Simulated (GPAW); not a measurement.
The system is Zr.

```
Zr
1.0
     3.23200    0.00000    0.00000
    -1.61600    2.79899    0.00000
     0.00000    0.00000    5.14700
Zr
2
Cartesian
  1.6160 0.9330 3.8603
  0.0000 1.8660 1.2868
```

| Quantity | Value |
| --- | --- |
| Program | GPAW 26.7.0 |
| Task | relaxation of cell and atoms |
| Functional | PBEsol |
| Dispersion | D3(BJ) |
| Potentials or basis | PAW data sets generated in the run's folder for this functional |
| Cutoff | 600 eV |
| Basis | pw |
| k mesh | 8 × 8 × 5 |
| Occupations | fermi-dirac, width 0.05 eV |
| Spin | no spin polarisation |

At the start: pressure -7.5 GPa; volume 23.28 Å³/atom.

Question: Where does the relaxation end?

Answer: Over 7 steps the energy falls by 44.8 meV/atom and the volume is 21.46 Å³/atom (-7.8 %); space group P6_3/mmc (No. 194, to 0.05 Å).

The path:
```tsv
step	energy change (eV)	largest force (eV/Å)	pressure (GPa)	volume (Å³)
1	0.0000	0.0000	-7.47	46.56
2	-0.0430	0.0000	-5.52	45.49
3	-0.0869	0.0000	0.31	42.81
4	-0.0875	0.0000	0.05	42.91
5	-0.0886	0.0000	-0.29	43.03
6	-0.0894	0.0000	-0.31	43.01
7	-0.0897	0.0000	-0.12	42.92
```

Final structure:
```yaml
crystal:
  lattice:
    - [3.12375, 0.00000, 0.00000]
    - [-1.56188, 2.70525, 0.00000]
    - [0.00000, 0.00000, 5.07884]
  atoms:
    - { symbol: Zr, position: [0.66667, 0.33333, 0.75000] }
    - { symbol: Zr, position: [0.33333, 0.66667, 0.25000] }
```

Caveat: the real-space grid changes only in steps as the cell moves; pairwise dispersion overbinds metals, which lowers pressure and volume.

Cost: the PBEsol+D3(BJ) cell relaxation behind this (2 atoms in its input) took 73 s on one thread of Intel Xeon 6975P-C (Granite Rapids). The host was shared, so the time is rough.
